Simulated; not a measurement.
# FeBiO3 (R3c): equation of state

The task here is to estimate one member of a computed series from the others.

Computed with an electronic-structure code (DFT PBE, scalar-relativistic, plane waves, PAW, unless a step's input says otherwise).

## The structure to begin with

It takes space group R3c (No. 161, trigonal). Conventional cell: a = 5.621 Å, b = 5.621 Å, c = 14.031 Å, α = 90.00°, β = 90.00°, γ = 120.00°. Fe (site symmetry 3) is surrounded by 6 O at 1.95 to 2.17 Å. Bi (site symmetry 3) has 6 O at 2.30 to 2.50 Å as nearest neighbours. O (site symmetry 1) is surrounded by 2 Fe at 1.95 to 2.17 Å and 2 Bi at 2.30 to 2.50 Å.

Coordinates:

```cif
data_structure
_symmetry_space_group_name_H-M 'P 1'
_symmetry_Int_Tables_number 1
_cell_length_a 5.6928
_cell_length_b 5.6928
_cell_length_c 5.6928
_cell_angle_alpha 59.173
_cell_angle_beta 59.173
_cell_angle_gamma 59.173
_cell_volume 128.00
loop_
_atom_site_label
_atom_site_type_symbol
_atom_site_fract_x
_atom_site_fract_y
_atom_site_fract_z
_atom_site_occupancy
Fe1 Fe 0.22423 0.22423 0.22423 1
Fe2 Fe 0.72423 0.72423 0.72423 1
Bi1 Bi 0.00145 0.00145 0.00145 1
Bi2 Bi 0.50144 0.50144 0.50144 1
O1 O 0.38824 0.53337 0.93682 1
O2 O 0.93682 0.38824 0.53337 1
O3 O 0.53337 0.93682 0.38824 1
O4 O 0.43682 0.03337 0.88824 1
O5 O 0.03337 0.88824 0.43682 1
O6 O 0.88824 0.43682 0.03337 1
```

This cell comes from an earlier session at PBE: 12.800 Å³/atom at -0.02 GPa, on a 4×4×4 mesh. The large moments point both ways and cancel.

Volume factors to run: 0.980, 1.020, 0.960, 1.040.

The first run:

Contents of input.yaml:

```yaml
crystal:
  lattice:
    - [2.7918670862, 1.6118852138, 4.6455990019]
    - [-2.7918670862, 1.6118852138, 4.6455990019]
    - [0.0, -3.2237704276, 4.6455990019]
  atoms:
    - { symbol: Fe, position: [0.2242310085, 0.2242310085, 0.2242310085], spin: 3.83 }
    - { symbol: Fe, position: [0.7242317035, 0.7242317035, 0.7242317035], spin: -3.83 }
    - { symbol: Bi, position: [0.0014455346, 0.0014455346, 0.0014455346] }
    - { symbol: Bi, position: [0.5014433524, 0.5014433524, 0.5014433524] }
    - { symbol: O, position: [0.3882403218, 0.5333651653, 0.9368176806] }
    - { symbol: O, position: [0.9368176806, 0.3882403218, 0.5333651653] }
    - { symbol: O, position: [0.5333651653, 0.9368176806, 0.3882403218] }
    - { symbol: O, position: [0.4368200094, 0.0333651573, 0.8882400669] }
    - { symbol: O, position: [0.0333651573, 0.8882400669, 0.4368200094] }
    - { symbol: O, position: [0.8882400669, 0.4368200094, 0.0333651573] }
basis:
  ecutwfc: 420
  ecutrho_ratio: 4
kpoints:
  mp_grid: { grid: [4, 4, 4] }
hamiltonian:
  xc: pbe
scf:
  occupations: { method: gaussian, width: 0.05 }
output:
  forces: true
  stress: true
  eigenvalues: true
  populations: true
magnetization:
  spin_polarized: true
relax:
  f_tol: 0.01
  max_steps: 40
  cell: { stress_tol: 0.1, fix: [volume] }
```

The run is started by

```sh
dft run input.yaml --threads 4 --pin off --max-ram 10240MiB --backend cpu --events-out ev --progress --plain --runs-dir out
```

Among the steps run: At 0.980 of the relaxed volume; At 1.020 of the relaxed volume; At 0.960 of the relaxed volume; At 1.040 of the relaxed volume.

One table of the session follows, with a row left open; its other results are not shown here.

It belongs to the step «The fit». 

```
volume (Å³/atom)  energy (meV/atom)  pressure (GPa)  gap (eV)  moment of atom 1 (μB)
          12.288               6.21            4.19      0.99                   3.44
          12.544               1.44            1.92      1.05                   3.47
          12.800               0.00           -0.02      1.10                   3.48
          13.056                  ?               ?         ?                      ?
          13.312               5.13           -3.00      1.16                   3.51
```

Q: Estimate the row for volume (Å³/atom) = 13.056 from the others.

Worked estimate for «energy (meV/atom)». A straight line through the neighbours (12.800, 0.00) and (13.312, 5.13) gives 0.00 + (5.13 − 0.00) × (13.056 − 12.800) / (13.312 − 12.800) = 2.56; a parabola fitted to 3 rows on both sides gives 1.23.

The run gave: energy (meV/atom): 1.37; pressure (GPa): -1.66; gap (eV): 1.13; moment of atom 1 (μB): 3.50. In «energy (meV/atom)» the line misses by +1.19 and the parabola by -0.14.

To keep in mind: Warnings in the runs' records: stability check not made.

Cost: 5 of the runs behind this (inputs of 10 atoms) took 12 to 16 s of wall time each (median 13 s), on 4 threads of AMD EPYC 9R05 (Zen 5). The hosts were shared, so the times are rough. The program was a development build.
